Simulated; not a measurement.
VO2 under changes of volume

One of the cells (12.979 Å³/atom); the others are scaled copies at fixed shape and fractional positions:

```
CELL_PARAMETERS angstrom
2.93298 0.00000 0.00000
1.13605 7.27144 0.00000
1.28528 -0.00142 7.30289
ATOMIC_POSITIONS crystal
V 0.33290 0.81887 0.48142
V 0.82639 0.51852 0.81947
V 0.17361 0.48148 0.18053
V 0.66710 0.18113 0.51858
O 0.21481 0.63417 0.94617
O 0.82400 0.94611 0.36633
O 0.78519 0.36583 0.05383
O 0.17600 0.05389 0.63367
O 0.13002 0.29622 0.38050
O 0.51860 0.62102 0.29371
O 0.48140 0.37898 0.70629
O 0.86998 0.70378 0.61950
```

The cell comes from a database or a generator and needn't be the stable form of this composition.

```yaml
Program: an electronic-structure code
Functional: revPBE
Potentials_or_basis: built-in PAW
Cutoff: "420 eV (not typed: the program's choice for these potentials)"
k_mesh: 9 × 4 × 4
Occupations: fermi-dirac, width 0.05 eV
Spin: collinear spin, ferromagnetic start
Starting_moments: "[2.0, 2.0, 2.0, 2.0, 0.0, 0.0, 0.0, 0.0, 0.0, 0.0, 0.0, 0.0] μB"
```

```csv
volume (Å³/atom),energy over the lowest point (meV/atom),pressure (GPa),largest force (eV/Å)
12.200,9.92,7.2,1.057
12.460,1.77,3.0,0.868
12.719,0.00,-0.7,0.693
12.979,3.95,-4.1,0.549
13.239,13.02,-7.1,0.706
13.498,26.67,-9.7,0.898
13.758,?,?,?
```

Problem. What does the run at 13.758 Å³/atom give?

Solution. Energy over the lowest point 44.41 meV/atom; pressure -12.1 GPa; largest force 1.094 eV/Å.

Worked out: A Birch-Murnaghan fit of order 3 (a polynomial in V^(-2/3)) to the other rows has its minimum at 12.67 Å³/atom with B0 = V·E''(V) = 176 GPa and B' = 4.3 at fixed shape and positions, which overstates the stiffness. It gives 44.50 meV/atom at 13.758 Å³/atom, against the run's 44.41, and -dE/dV = -12.2 GPa, against -12.1.

Energies are extrapolated to zero smearing.

Caveats: the PAW data sets come from PBE, with cores solved anew for the run's functional, which leaves a small shift of forces and pressure; forces of over 1 eV/Å show positions far from the minimum, so gaps and moduli don't describe the material at rest (some runs).

Run times: 7 timed runs behind this (revPBE single point; inputs of 12 atoms) took 74 to 97 s of wall time each (median 77 s), on 2 threads of Arm Neoverse V2. Launch command: `dft run input.yaml --threads 2 --pin off --max-ram 5120MiB --backend cpu --events-out ev --progress --plain --runs-dir out`. The hosts were shared with other jobs. The program was a development build.
